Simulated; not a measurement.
Na2Te (started from an entry of an open crystallographic database), relaxed with r2SCAN: it is cubic, Fm-3m (No. 225); a = 7.278 Å in the conventional setting, 32.13 Å³ an atom. Na has 4 Te at 3.15 Å; Te has 8 Na at 3.15 Å. One-shot G0W0@r2SCAN on a 4×4×4 mesh (contour deformation, no spin-orbit coupling), from an r2SCAN gap of 2.666 eV over the mesh points (the G0W0 gap is direct on the mesh); the number N of bands summed and the screening cutoff rise together. (Simulation; spin polarisation is off.)

```tsv
N	cutoff (eV)	1000/N	G0W0 gap (eV)
173	80	5.780	3.707
379	140	2.639	3.793
```

Lay a straight line in 1000/N through these rows.
The slope is -0.0274 eV per unit of 1000/N and the intercept 3.865 eV.

Predict the gap at N = 683 (210 eV).
3.865 + (-0.0274) × 1.464 = 3.825 eV; the run gives 3.827 eV, +0.002 eV from the line.

With that run's result added, what limit do the last two rows suggest?
Their slope is (3.827 − 3.793)/(1.464 − 2.639) = -0.0289, which meets 1/N = 0 at 3.87 eV, against 3.865 eV from the first line. The two lines nearly agree; the k mesh isn't extrapolated.

Spin-orbit coupling is left out, which matters wherever the heavy atoms make up the band edges.

Timing: 3 timed runs behind this (inputs of 3 atoms) took 31 s to 10 min of wall time each, on 2 threads of Arm Neoverse V1. Launch command: `dft run input.yaml --threads 2 --pin off --max-ram 3686MiB --backend cpu --events-out ev --progress --plain --runs-dir out`. The hosts were shared, so the times are rough. The program was a development build.
